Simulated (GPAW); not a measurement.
# GaP (P6_3mc) in GPAW: further runs, part 3 of 3

GPAW 26.7.0. Earlier steps stand in the parts before.

## (4) Phonons, optB88-vdW

Input file run.py:

```python
import json
import numpy as np
from ase import Atoms
from ase.constraints import FixSymmetry
from ase.io import read, write
from ase.optimize import BFGS
from phonopy import Phonopy
from phonopy.structure.atoms import PhonopyAtoms
from gpaw import GPAW, PW

atoms = read('POSCAR')

calc = GPAW(mode=PW(510),
            xc={'name': 'optB88-vdW', 'backend': 'libvdwxc'},
            kpts={'size': (6, 6, 3), 'gamma': True},
            occupations={'name': 'fermi-dirac', 'width': 0.05},
            nbands=18,
            convergence={'density': 1e-06, 'eigenstates': 1e-09},
            maxiter=150,
            legacy_gpaw=True,
            txt='gpaw.txt')
atoms.calc = calc
atoms.set_constraint(FixSymmetry(atoms))
BFGS(atoms, trajectory='relax.traj', logfile='-').run(fmax=0.005, steps=40)
atoms.set_constraint()
energy = atoms.get_potential_energy()
forces = atoms.get_forces()
calc.write('gs.gpw')
write('result.traj', atoms)
print('Cell:', atoms.cell.cellpar().round(4))
print(atoms.get_scaled_positions().round(5))

def force_constants(scale):
    unit = PhonopyAtoms(symbols=atoms.get_chemical_symbols(), cell=atoms.cell[:] * scale**(1 / 3),
                        scaled_positions=atoms.get_scaled_positions())
    ph = Phonopy(unit, supercell_matrix=np.diag([2, 2, 1]), primitive_matrix=np.eye(3), symprec=1e-4)
    ph.generate_displacements(distance=0.02)
    forces = []
    for i, sc in enumerate(ph.supercells_with_displacements):
        a = Atoms(sc.symbols, cell=sc.cell, scaled_positions=sc.scaled_positions, pbc=True)
        c = GPAW(mode=PW(510),
                 xc={'name': 'optB88-vdW', 'backend': 'libvdwxc'},
                 kpts={'size': (3, 3, 3), 'gamma': True},
                 occupations={'name': 'fermi-dirac', 'width': 0.05},
                 nbands=53,
                 convergence={'density': 1e-06, 'eigenstates': 1e-09},
                 maxiter=150,
                 legacy_gpaw=True,
                 symmetry={'point_group': False},
                 txt=f'disp-{scale:.3f}-{i:02d}.txt')
        a.calc = c
        f = a.get_forces()
        forces.append(f - f.mean(axis=0))
        print(f'displacement {i}: drift', f.mean(axis=0).round(5), flush=True)
    ph.forces = forces
    ph.produce_force_constants()
    ph.symmetrize_force_constants()
    return ph

qpoints = [[0.0, 0.0, 0.0], [0.0, 0.5, 0.0], [0.5, 0.0, 0.0], [0.5, 0.5, 0.0]]
results = {}
for scale in [1.0]:
    ph = force_constants(scale)
    ph.run_qpoints(qpoints)
    nu = ph.qpoints.frequencies * 33.35641  # THz to cm^-1
    results[f'{scale:.3f}'] = nu.tolist()
    for qp, f in zip(qpoints, nu):
        print(scale, np.round(qp, 4), f.round(2))

path = atoms.cell.bandpath('GMKGALHA,LM,KH', npoints=60, eps=1e-4)
ph.run_qpoints(path.kpts)
results['path'] = (ph.qpoints.frequencies * 33.35641).tolist()
results['path_q'] = path.kpts.tolist()
x, ticks, names = path.get_linear_kpoint_axis()
results['axis'] = [x.tolist(), list(ticks), names]
ph.run_mesh([15, 15, 15], is_gamma_center=True)
ph.run_thermal_properties(temperatures=[0, 100, 200, 300, 500, 800], cutoff_frequency=0.05)
tp = ph.thermal_properties
results['thermal'] = [list(v) for v in (tp.temperatures, tp.free_energy, tp.entropy, tp.heat_capacity)]
for t, fv, s, cv in zip(*results['thermal']):
    print(f'{t:6.0f} K  F {fv:9.4f} kJ/mol  S {s:9.4f} J/K/mol  Cv {cv:9.4f} J/K/mol')
json.dump(results, open('phonons.json', 'w'))
```

Input file POSCAR:

```
GaP
1.0
    3.8417188846      0.0000000000      0.0000000000
   -1.9208594423      3.3270261483      0.0000000000
    0.0000000000      0.0000000000      6.3329327300
Ga P
2 2
Direct
    0.3333333333      0.6666666667      0.0000544900
    0.6666666667      0.3333333333      0.5000544900
    0.3333333333      0.6666666667      0.3739455100
    0.6666666667      0.3333333333      0.8739455100
```

Potentials or basis: GPAW PAW data sets (gpaw-data 1.2.1), pw.

The run is started by

```
OMP_NUM_THREADS=1 python run.py
```

gpaw.txt:

```text
___ ___ ___ _ _ _
 |   |   |_  | | | |
 | | | | | . | | | |
 |__ |  _|___|_____|  26.7.0
 |___|_|

Input parameters:
  convergence: {density: 1e-06,
                eigenstates: 1e-09}
  kpts: {gamma: True,
         size: (6, 6, 3)}
  maxiter: 150
  mode: {ecut: 510.0,
         name: pw}
  nbands: 18
  occupations: {name: fermi-dirac,
                width: 0.05}
  xc: {backend: libvdwxc,
       name: optB88-vdW}

System changes: positions, numbers, cell, pbc, initial_charges, initial_magmoms

Initialize ...

species:
  Ga:
    name:    Gallium
    Z:       31.0
    valence: 3
    core:    28
    charge:  0.0  # [|e|]
    compensation charges:
      type: gauss
      rc: 0.37  # [Å]
      lmax: 2
    cutoffs:
      filter: 2.06  # [Å]
      core: 4.17  # [Å]
    projectors
    | kind |    occ | energy [eV] | rcut [Å] |
    |------|--------|-------------|----------|
    |   4s |  2.000 |      -8.945 |    1.164 |
    |   4p |  1.000 |      -2.580 |    1.164 |
[... 152 lines left out ...]
iter:   7   -78.729660c  -4.96  -2.67
iter:   8   -78.729659c  -6.41  -3.42
iter:   9   -78.729659c  -7.40  -4.03
iter:  10   -78.729659c  -8.59  -4.71
iter:  11   -78.729659c  -9.26c -4.98
iter:  12   -78.729659c -10.02c -5.47
iter:  13   -78.729659c -10.89c -5.70
iter:  14   -78.729659c -11.81c -6.43c
[... 40 lines left out ...]
Forces in eV/Ang:
  0 Ga    0.00000    0.00000    0.02710
  1 Ga    0.00000    0.00000    0.02710
  2 P    -0.00000   -0.00000   -0.02712
  3 P    -0.00000    0.00000   -0.02712

System changes: positions

Initializing position-dependent things.

Density initialized from wave functions

            P

            Ga
        P
[... 17 lines left out ...]
  Lengths:   3.841719   3.841719   6.332933
  Angles:   90.000000  90.000000 120.000000

Effective grid spacing dv^(1/3) = 0.1737

iter:   1   -78.729695   -6.04
iter:   2   -78.729695   -7.66  -3.87
iter:   3   -78.729694c  -6.93  -3.89
iter:   4   -78.729694c  -8.53  -4.34
iter:   5   -78.729694c  -9.08c -4.88
iter:   6   -78.729694c -10.35c -5.48
iter:   7   -78.729694c -10.90c -5.73
iter:   8   -78.729694c -12.00c -6.59c
[... 40 lines left out ...]
Forces in eV/Ang:
  0 Ga    0.00000   -0.00000    0.01854
  1 Ga   -0.00000    0.00000    0.01855
  2 P    -0.00000   -0.00000   -0.01856
  3 P     0.00000    0.00000   -0.01856

System changes: positions

Initializing position-dependent things.

Density initialized from wave functions

            P

            Ga
        P
[... 17 lines left out ...]
  Lengths:   3.841719   3.841719   6.332933
  Angles:   90.000000  90.000000 120.000000

Effective grid spacing dv^(1/3) = 0.1737

iter:   1   -78.729730   -5.36
iter:   2   -78.729730   -6.99  -3.54
iter:   3   -78.729726c  -6.26  -3.56
iter:   4   -78.729725c  -7.85  -4.01
iter:   5   -78.729725c  -8.40  -4.55
iter:   6   -78.729725c  -9.70c -5.15
iter:   7   -78.729725c -10.24c -5.40
iter:   8   -78.729725c -11.28c -6.28c
[... 40 lines left out ...]
Forces in eV/Ang:
  0 Ga   -0.00000   -0.00000   -0.00010
  1 Ga    0.00000    0.00000   -0.00009
  2 P    -0.00000   -0.00000    0.00005
  3 P     0.00000    0.00000    0.00005

Writing to gs.gpw (mode='')
```

It took 6.4 min on 1 thread of INTEL XEON PLATINUM 8581C at 2.30GHz (Emerald Rapids), shared host; peak memory 0.64 GiB.

Results:

```
Free energy                                        : -78.7297 eV
Band gap on the k mesh                             : 1.42 eV, direct
Highest phonon frequency, LO-TO splitting left out : 401 cm⁻¹
```

Final structure:
```cif
data_structure
_symmetry_space_group_name_H-M 'P 1'
_symmetry_Int_Tables_number 1
_cell_length_a 3.8417
_cell_length_b 3.8417
_cell_length_c 6.3329
_cell_angle_alpha 90.000
_cell_angle_beta 90.000
_cell_angle_gamma 120.000
_cell_volume 80.94
loop_
_atom_site_label
_atom_site_type_symbol
_atom_site_fract_x
_atom_site_fract_y
_atom_site_fract_z
_atom_site_occupancy
Ga1 Ga 0.33333 0.66667 0.00025 1
Ga2 Ga 0.66667 0.33333 0.50025 1
P1 P 0.33333 0.66667 0.37375 1
P2 P 0.66667 0.33333 0.87375 1
```

Phonon frequencies in cm⁻¹ (negative: imaginary):
```csv
q point,frequencies
"(0.000, 0.000, 0.000)",0 0 0 65 65 238 368 368 376 376 376 385
"(0.000, 0.500, 0.000)",67 85 112 124 213 233 356 358 371 374 397 401
"(0.500, 0.000, 0.000)",67 85 112 124 213 233 356 358 371 374 397 401
"(0.500, 0.500, 0.000)",67 85 112 124 213 233 356 358 371 374 397 401
```

Caveat: the LO-TO splitting is left out; phonon bands are interpolated from a small supercell; an odd mesh through Γ misses points on the zone boundary, where band edges often lie.
